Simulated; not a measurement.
# A vibration from a frozen displacement in TiOs

Level of theory: DFT r2SCAN, scalar-relativistic, plane waves, PAW. Settings: plane waves to 500 eV, k-mesh 16×16×16 (Γ-centred), Gaussian smearing 0.15 eV. Spin–orbit coupling is left out, which matters for the heavy elements here. No spin polarisation. Energies are free energies at this smearing, counted from the undisturbed cell; pressure is positive in compression.

Zero of the scan (as given, not relaxed at this level; it stands at 0.2 GPa, and it needn't be the usual structure):

```
Ti Os
1.0
     3.08000    0.00000    0.00000
     0.00000    3.08000    0.00000
     0.00000    0.00000    3.08000
Ti Os
1 1
Direct
  0.50000 0.50000 0.50000
  0.00000 0.00000 0.00000
```

Every Ti atom is moved by x along the Cartesian unit vector (-0.577, -0.577, -0.577); the cell and all other atoms stay fixed. The cell's volume is 29.22 Å³; the moved atoms weigh 47.867 u together and the others 190.230 u. Some rows repeat others by symmetry and weren't run.

| x (Å) | ΔE (meV/cell) | total force on the moved atoms along the move (eV/Å) | pressure (GPa) |
| --- | --- | --- | --- |
| -0.1000 | 37.91 | 0.7652 | 1.0779 |
| -0.0875 | 28.96 | 0.6667 | 0.8707 |
| -0.0750 | 21.24 | 0.5693 | 0.6912 |
| -0.0625 | 14.72 | 0.4730 | 0.5393 |
| -0.0500 | 9.41 | 0.3774 | 0.4148 |
| -0.0375 | 5.29 | 0.2825 | 0.3179 |
| -0.0250 | 2.35 | 0.1879 | 0.2486 |
| -0.0125 | 0.59 | 0.0939 | 0.2072 |
| 0.0000 | 0.00 | 0.0000 | 0.1933 |
| 0.0125 | 0.59 | -0.0939 | 0.2072 |
| 0.0250 | 2.35 | -0.1879 | 0.2486 |
| 0.0375 | 5.29 | -0.2825 | 0.3179 |
| 0.0500 | 9.41 | -0.3774 | 0.4148 |
| 0.0625 | 14.72 | -0.4730 | 0.5393 |
| 0.0750 | 21.24 | -0.5693 | 0.6912 |
| 0.0875 | 28.96 | -0.6667 | 0.8707 |
| 0.1000 | 37.91 | -0.7652 | 1.0779 |

**Question.** What frequency belongs to this motion?

**Answer.** The force constant is k = −dF/dx = 7.510 eV/Å², from the parabola through x = -0.0125, 0 and 0.0125. In every cell the moved atoms swing against the rest, so the mass is μ = m₁m₂/(m₁ + m₂) = 38.244 u, and ν̃ = 521.5 cm⁻¹ × √(|k|/μ) = 231 cm⁻¹. To first order in x, and within 1 %, the force on every atom lies along the move and, within each of the two groups, in proportion to the atom's mass, so this is itself a mode at the zone centre of this cell.

**Question.** How far does the harmonic law reach?

**Answer.** At x = -0.100 Å, kx²/2 = 37.55 meV against the computed 37.91 meV (+1.0 %): the well is still close to harmonic there.

**Question.** The pressure changes with x². What does that say about the frequency under compression?

**Answer.** With E = k(V)x²/2, k ∝ V^(−2γ) and x scaling with the cell as V^(1/3), P − P0 = −∂E/∂V = (2γ − 2/3) ΔE/V. At x = 0.0250 Å, V(P − P0) = 29.22 × 0.05528 / 160.2 eV = 10.08 meV and ΔE = 2.35 meV, so γ = 1/3 + V(P − P0)/(2ΔE) = 2.48. This is the Grüneisen parameter of the motion under uniform scaling of the cell: shrinking the cell evenly by 1 % in volume raises the frequency by about 2.48 %.

In a metal these slopes depend on the k mesh and the smearing.

Timing: 9 of the runs behind this (r2SCAN single point; inputs of 2 atoms) took 13 to 63 s of wall time each (median 46 s), on one thread of Arm Neoverse V1. Launch command: `dft run input.yaml --threads 1 --pin off --max-ram 2560MiB --backend cpu --events-out ev --progress --plain --runs-dir out`. The hosts were shared with other jobs. The program was a development build.
